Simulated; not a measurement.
The system is TiAs.

```
As Ti
1.0
     3.68019    0.00000    0.00000
    -1.84009    3.18714    0.00000
     0.00000    0.00000    6.02367
As Ti
2 2
Direct
  0.33333 0.66667 0.25000
  0.66667 0.33333 0.75000
  0.00000 0.00000 0.00000
  0.00000 0.00000 0.50000
```

The cell is a database's computed one.

| Quantity | Value |
| --- | --- |
| Program | unnamed code |
| Task | relaxation of cell and atoms |
| Functional | r2SCAN |
| Dispersion | D3(BJ) |
| Potentials or basis | built-in PAW |
| Cutoff | 500 eV (not typed: the program's choice for these potentials) |
| k mesh | 8 × 8 × 5 |
| Occupations | fermi-dirac, width 0.05 eV |
| Spin | no spin polarisation |

At the start: volume 17.66 Å³/atom.

Q: Where does the relaxation end?

A: It ends after 5 steps and the volume is 17.28 Å³/atom (-2.2 %); space group P6_3/mmc (No. 194, to 0.05 Å).

Step by step:
```csv
step,energy change (eV),largest force (eV/Å),volume (Å³)
1,0.0000,0.0000,70.65
2,-0.0122,0.0000,68.62
3,-0.0141,0.0000,69.13
4,-0.0142,0.0000,69.12
5,-0.0136,0.0000,69.12
```

Final structure:
```yaml
crystal:
  lattice:
    - [3.63449, 0.00000, 0.00000]
    - [-1.81725, 3.14756, 0.00000]
    - [0.00000, 0.00000, 6.04209]
  atoms:
    - { symbol: As, position: [0.33333, 0.66667, 0.25000] }
    - { symbol: As, position: [0.66667, 0.33333, 0.75000] }
    - { symbol: Ti, position: [0.00000, 0.00000, 0.00000] }
    - { symbol: Ti, position: [0.00000, 0.00000, 0.50000] }
```

Caveat: the plane-wave basis is chosen anew once the cell has moved, so the energies of steps on either side of that aren't comparable; pairwise dispersion overbinds metals, which lowers pressure and volume; the PAW data sets come from PBE, with cores solved anew for the run's functional, which leaves a small shift of forces and pressure; the dispersion damping was fitted for another functional or another form of the correction.

The r2SCAN+D3(BJ) cell relaxation behind this (4 atoms in its input) took 7.5 s on 2 threads of AMD EPYC 9R45 (Zen 5), with a peak memory of 0.64 GiB. Command: `dft run input.yaml --threads 2 --pin off --max-ram 5632MiB --backend cpu --events-out ev --progress --plain --runs-dir out`. The host was shared with other jobs. The program was a development build.
